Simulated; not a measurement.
# MnBr2 (P-3m1): a series of runs, part 2 of 2

The steps go on from the part before.

### 3 Single point, PBE, collinear spin, ferromagnetic start

Contents of input.yaml:

```yaml
crystal:
  lattice:
    - [3.82, 0.0, 0.0]
    - [-1.91, 3.3082170425, 0.0]
    - [0.0, 0.0, 6.19]
  atoms:
    - { symbol: Br, position: [0.6666666667, 0.3333333333, 0.75] }
    - { symbol: Br, position: [0.3333333333, 0.6666666667, 0.25] }
    - { symbol: Mn, position: [0.0, 0.0, 0.0], spin: 1.0 }
hamiltonian:
  xc: pbe
  pseudopotentials: { kind: paw }
magnetization:
  spin_polarized: true
  initial_magnetization: 1.0
  spin_locking: { lock_magnetization: hard }
kpoints:
  mp_grid: { grid: [7, 7, 4] }
scf:
  occupations: { method: fermi_dirac, width: 0.05 }
  lower_state_search: "off"
output:
  forces: true
  stress: true
  eigenvalues: true
```

Potentials or basis: built-in PAW.

On the command line:

```sh
> dft run input.yaml --threads 2 --pin off --max-ram 5632MiB --backend cpu --events-out ev --progress --plain --runs-dir out
```

Standard output:

```text
Warning: output.stress: scf.convergence.dr2_threshold = 1e-7 eV (the SCF's general default) is looser than the 3e-10 eV advised for a printed stress (1e-10 eV for each atom of the cell: 3). What an SCF threshold leaves in a stress goes as its square root, and in the free energy as the threshold itself, and one threshold admits the most on a small cell: of the crystals measured, under no hybrid functional and no lock of the moments, on runs that ended without the residual-converged pass, on stresses that held no estimate of that error, the worst erred by over 100 MPa in a component at 1e-7 eV an atom and by under 5 at 1e-10. Set scf.convergence.dr2_threshold to 3e-10 eV or tighter. The threshold is an SCF's pass mark: one that does not reach it within its budget of iterations ends unconverged, or closes short of it on a stop that the run arms, and scf.convergence.dr2_threshold's page says what that costs each kind of run
Warning: RAYON_NUM_THREADS=2 ignored (pool sized by the plan → 2); use --threads N
Engine: dft, aarch64-unknown-linux-gnu
Pseudopotentials: kind: paw
Pseudopotential: Br, paw, valence charge 7, recommended cutoff 420 eV (normal), Br.paw
Pseudopotential: Mn, paw, valence charge 15, recommended cutoff 420 eV (normal), Mn.paw
Functional definition: PBE
  parameter kappa = 0.804
  parameter beta = 0.06672455060314922
  exchange = pbe_x(kappa = kappa, mu = beta*pi^2/3)
  correlation = pbe_c(beta = beta)
Crystal: 3 atoms, lattice volume = 78.225 Å³
Basis set: ecut = 420 eV, 1521 PW (Γ), exchange–correlation on 54×54×90 points (8 copies of the dense FFT grid, shifted against one another)
Bands: 19, of which v1, the nominal top of the filled ones, is band 15 counted from 1 (14 counted from 0)
Symmetry: 12 space group operations
Space group: P-3m1 (ITA 164), of the structure as read, at distance tolerance 4.3e-5 Å
Magnetic group: BNS 164.85 (UNI 1315), of the structure as read, at distance tolerance 4.3e-5 Å
k-points: 28 of 196
Non-local potential: Br, projectors of the file, l = 0: 2, l = 1: 2, l = 2: 2
Non-local potential: Mn, projectors of the file, l = 0: 3, l = 1: 2, l = 2: 3, l = 3: 1
[... 43 lines left out ...]
  E_local      = -3579.683100  (includes V_loc(G=0)·N_el)
  E_nonlocal   = 390.630862
  E_hartree    = 1457.452734
  E_xc         = -637.876665
  E_vxc        = -346.279798  (∫ρ·V_xc dr)
  E_paw        = -5799.061953  (= ΣΔE_a)
  E_vpaw       = -331.147592  (= ΣTr[D̂ρ^β])
  E_aug_tail   = -0.000011  (compensation charges beyond the density's cutoff)
  E_ewald      = -1863.008460
  E_smearing   = -0.000098  (= −TS)
  E_closure    = 0.000000  (closes the sum)
  Σ components = -9465.530545   (vs F -9465.530545, Δ=0.00e0)
--- Forces (eV/Å), atoms counted from 1 ---
  atom   1  Br     0.00000000     0.00000000     1.00147068
  atom   2  Br    -0.00000000    -0.00000000    -1.00147068
  atom   3  Mn    -0.00000000    -0.00000000     0.00000000
  max |Σ_I F_I| component: 2.31e-17 eV/Å
--- Stress (GPa, compression-positive) ---
       -4.453148      -0.000000       0.000000
        0.000000      -4.453148       0.000000
        0.000000       0.000000      -4.424708
  P = ⅓ Tr σ = -4.4437 GPa (-44.437 kbar)
--- Band table (eV; the first three rows and the last of 56) ---
  k-point 0 ↑: bands = ["-73.6380", "-42.5736", "-42.5736", "-42.1236", "-10.0893", "-9.4293", "0.1832", "2.3602", "2.3602", "3.7371", "3.7371", "3.8159", "4.2909", "5.1898", "5.1898", "6.3797", "6.3797", "8.3247", "10.1544"]
  k-point 1 ↑: bands = ["-73.6380", "-42.5736", "-42.5736", "-42.1236", "-10.0148", "-9.5230", "0.5091", "2.3897", "2.3897", "3.0968", "3.6711", "3.6711", "4.3621", "5.1937", "5.1937", "6.4331", "6.4331", "9.0169", "10.2267"]
  k-point 2 ↑: bands = ["-73.6380", "-42.5736", "-42.5736", "-42.1236", "-9.8906", "-9.6661", "1.0427", "2.2874", "2.4217", "2.4217", "3.6044", "3.6044", "4.3808", "5.1968", "5.1968", "6.4860", "6.4860", "9.8701", "10.1592"]
  k-point 27 ↓: bands = ["-72.5410", "-41.9050", "-41.0628", "-41.0616", "-9.4071", "-9.3947", "0.7778", "1.0276", "1.4916", "1.8639", "2.6573", "2.6758", "5.7714", "5.7914", "6.8962", "7.0286", "7.1274", "10.9249", "11.7595"]
```

Wall time 4.2 s (2 threads of Arm Neoverse V2, shared host); peak memory 0.37 GiB.

What came out:

* Free energy: -9465.5305 eV
* Pressure: -4.4 GPa
* Largest force: 1.001 eV/Å
* Net moment: 1.00 μB per cell
* Absolute moment: 2.06 μB per cell
* Site moments: Br -0.04; Mn +1.02 μB

Forces on the atoms (eV/Å):
```
Br   0.000  0.000  1.001
Br   0.000  0.000 -1.001
Mn   0.000  0.000  0.000
```

Caveat: the cell's inner coordinates are idealised or old, which leaves forces on the atoms; this functional lacks dispersion, which binds the layers, so the pressure and a relaxed spacing across them are unreliable; the total moment is fixed, so each spin has its own Fermi level; the thresholds are loose for stress.

### 4 Single point, PBE, collinear spin, ferromagnetic start

Changes to input.yaml since step 3:

```diff
@@ -8,3 +8,3 @@
     - { symbol: Br, position: [0.3333333333, 0.6666666667, 0.25] }
-    - { symbol: Mn, position: [0.0, 0.0, 0.0], spin: 1.0 }
+    - { symbol: Mn, position: [0.0, 0.0, 0.0], spin: 2.0 }
 hamiltonian:
@@ -14,3 +14,3 @@
   spin_polarized: true
-  initial_magnetization: 1.0
+  initial_magnetization: 2.0
   spin_locking: { lock_magnetization: hard }
```

Potentials or basis: built-in PAW.

On the command line:

```sh
> dft run input.yaml --threads 2 --pin off --max-ram 5632MiB --backend cpu --events-out ev --progress --plain --runs-dir out
```

Standard output:

```text
Warning: output.stress: scf.convergence.dr2_threshold = 1e-7 eV (the SCF's general default) is looser than the 3e-10 eV advised for a printed stress (1e-10 eV for each atom of the cell: 3). What an SCF threshold leaves in a stress goes as its square root, and in the free energy as the threshold itself, and one threshold admits the most on a small cell: of the crystals measured, under no hybrid functional and no lock of the moments, on runs that ended without the residual-converged pass, on stresses that held no estimate of that error, the worst erred by over 100 MPa in a component at 1e-7 eV an atom and by under 5 at 1e-10. Set scf.convergence.dr2_threshold to 3e-10 eV or tighter. The threshold is an SCF's pass mark: one that does not reach it within its budget of iterations ends unconverged, or closes short of it on a stop that the run arms, and scf.convergence.dr2_threshold's page says what that costs each kind of run
Warning: RAYON_NUM_THREADS=2 ignored (pool sized by the plan → 2); use --threads N
Engine: dft, aarch64-unknown-linux-gnu
Pseudopotentials: kind: paw
Pseudopotential: Br, paw, valence charge 7, recommended cutoff 420 eV (normal), Br.paw
Pseudopotential: Mn, paw, valence charge 15, recommended cutoff 420 eV (normal), Mn.paw
Functional definition: PBE
  parameter kappa = 0.804
[... 70 lines left out ...]
--- Stress (GPa, compression-positive) ---
       -5.413777      -0.000000      -0.000000
       -0.000000      -5.413777       0.000000
       -0.000000       0.000000      -5.234753
  P = ⅓ Tr σ = -5.3541 GPa (-53.541 kbar)
--- Band table (eV; the first three rows and the last of 56) ---
  k-point 0 ↑: bands = ["-74.0801", "-42.9065", "-42.9065", "-42.7509", "-10.1329", "-9.4765", "0.1547", "2.2493", "2.2493", "3.6949", "3.6949", "3.7836", "4.2027", "4.8250", "4.8250", "5.9510", "5.9510", "8.2645", "10.1145", "13.4270"]
  k-point 1 ↑: bands = ["-74.0801", "-42.9065", "-42.9065", "-42.7509", "-10.0584", "-9.5701", "0.4800", "2.2770", "2.2770", "3.0637", "3.6283", "3.6283", "4.2743", "4.8234", "4.8234", "6.0108", "6.0108", "8.9557", "10.1835", "13.3146"]
  k-point 2 ↑: bands = ["-74.0801", "-42.9065", "-42.9065", "-42.7509", "-9.9337", "-9.7135", "1.0123", "2.2562", "2.3068", "2.3068", "3.5616", "3.5616", "4.2916", "4.8216", "4.8216", "6.0689", "6.0689", "9.8053", "10.1114", "13.2121"]
  k-point 27 ↓: bands = ["-71.9375", "-41.1015", "-40.5775", "-40.5763", "-9.4471", "-9.4346", "0.7933", "1.0216", "1.5023", "1.8686", "2.7283", "2.7507", "6.3700", "6.4220", "7.1555", "7.4021", "7.5258", "11.0246", "11.7846", "12.0429"]
```

Wall time 3.8 s (2 threads of Arm Neoverse V2, shared host); peak memory 0.37 GiB.

Results:

| Property | Result |
| --- | --- |
| Free energy | -9465.6050 eV |
| Pressure | -5.4 GPa |
| Largest force | 1.096 eV/Å |
| Net moment | 2.00 μB per cell |
| Absolute moment | 2.22 μB per cell |
| Site moments | Br -0.04; Mn +1.97 μB |

Forces on the atoms (eV/Å):
```
Br   0.000  0.000  1.096
Br   0.000  0.000 -1.096
Mn   0.000  0.000  0.000
```

Caveat: the cell's inner coordinates are idealised or old, which leaves forces on the atoms; this functional lacks dispersion, which binds the layers, so the pressure and a relaxed spacing across them are unreliable; the total moment is fixed, so each spin has its own Fermi level; the thresholds are loose for stress.

### 5 Single point, PBE, collinear spin, ferromagnetic start

Changes to input.yaml since step 4:

```diff
@@ -8,3 +8,3 @@
     - { symbol: Br, position: [0.3333333333, 0.6666666667, 0.25] }
-    - { symbol: Mn, position: [0.0, 0.0, 0.0], spin: 2.0 }
+    - { symbol: Mn, position: [0.0, 0.0, 0.0], spin: 3.0 }
 hamiltonian:
@@ -14,3 +14,3 @@
   spin_polarized: true
-  initial_magnetization: 2.0
+  initial_magnetization: 3.0
   spin_locking: { lock_magnetization: hard }
```

On the command line:

```sh
> dft run input.yaml --threads 2 --pin off --max-ram 5632MiB --backend cpu --events-out ev --progress --plain --runs-dir out
```

Run time: 3.5 s. Hardware: 2 threads of Arm Neoverse V2, shared host; peak memory 0.37 GiB.

The run converged. Its results:

| Property | Result |
| --- | --- |
| Free energy | -9466.0521 eV |
| Pressure | -4.7 GPa |
| Largest force | 0.893 eV/Å |
| Net moment | 3.00 μB per cell |
| Absolute moment | 3.19 μB per cell |
| Site moments | Br -0.03; Mn +2.93 μB |

Forces on the atoms (eV/Å):
```
Br   0.000  0.000  0.893
Br   0.000  0.000 -0.893
Mn   0.000  0.000  0.000
```

Stress tensor (GPa, compression positive):
```
-4.91  0.00  0.00
 0.00 -4.91  0.00
 0.00  0.00 -4.22
```

Caveat: the cell's inner coordinates are idealised or old, which leaves forces on the atoms; this functional lacks dispersion, which binds the layers, so the pressure and a relaxed spacing across them are unreliable; the total moment is fixed, so each spin has its own Fermi level; the thresholds are loose for stress.

### 6 Single point, PBE, collinear spin, ferromagnetic start

Changes to input.yaml since step 5:

```diff
@@ -8,3 +8,3 @@
     - { symbol: Br, position: [0.3333333333, 0.6666666667, 0.25] }
-    - { symbol: Mn, position: [0.0, 0.0, 0.0], spin: 3.0 }
+    - { symbol: Mn, position: [0.0, 0.0, 0.0], spin: 4.0 }
 hamiltonian:
@@ -14,3 +14,3 @@
   spin_polarized: true
-  initial_magnetization: 3.0
+  initial_magnetization: 4.0
   spin_locking: { lock_magnetization: hard }
```

Potentials or basis: built-in PAW.

On the command line:

```sh
> dft run input.yaml --threads 2 --pin off --max-ram 5632MiB --backend cpu --events-out ev --progress --plain --runs-dir out
```

Wall time 4.1 s (2 threads of Arm Neoverse V2, shared host); peak memory 0.38 GiB.

It converged, with:

```
Free energy     : -9466.7450 eV
Pressure        : -2.1 GPa
Largest force   : 0.515 eV/Å
Net moment      : 4.00 μB per cell
Absolute moment : 4.04 μB per cell
Site moments    : Br +0.01; Mn +3.75 μB
```

Forces on the atoms (eV/Å):
```
Br   0.000  0.000  0.515
Br   0.000  0.000 -0.515
Mn   0.000  0.000  0.000
```

Stress tensor (GPa, compression positive):
```
-2.35  0.00  0.00
 0.00 -2.35  0.00
 0.00  0.00 -1.61
```

Caveat: the cell's inner coordinates are idealised or old, which leaves forces on the atoms; this functional lacks dispersion, which binds the layers, so the pressure and a relaxed spacing across them are unreliable; the total moment is fixed, so each spin has its own Fermi level; the thresholds are loose for stress.

### 7 Overview

| spin | fixed moment (μB) | pressure (GPa) | moment (μB) | largest force (eV/Å) |
| --- | --- | --- | --- | --- |
| collinear, program default start | 0.0 | -8.4 | 0.00 | 1.55 |
| collinear, ferromagnetic start | 1.0 | -4.4 | 1.00 | 1.00 |
| collinear, ferromagnetic start | 2.0 | -5.4 | 2.00 | 1.10 |
| collinear, ferromagnetic start | 3.0 | -4.7 | 3.00 | 0.89 |
| collinear, ferromagnetic start | 4.0 | -2.1 | 4.00 | 0.51 |

Alike in all rows: task single point; level PBE; potentials or basis built-in PAW; cell as given; k mesh 7 × 7 × 4; cutoff (eV) 420; smearing fermi-dirac 0.05 eV.

Caveats: the cell's inner coordinates are idealised or old, which leaves forces on the atoms; this functional lacks dispersion, which binds the layers, so the pressure and a relaxed spacing across them are unreliable; the total moment is fixed, so each spin has its own Fermi level; the thresholds are loose for stress.

Total energies depend on the potentials used, so only differences within one code and one set of settings carry meaning.
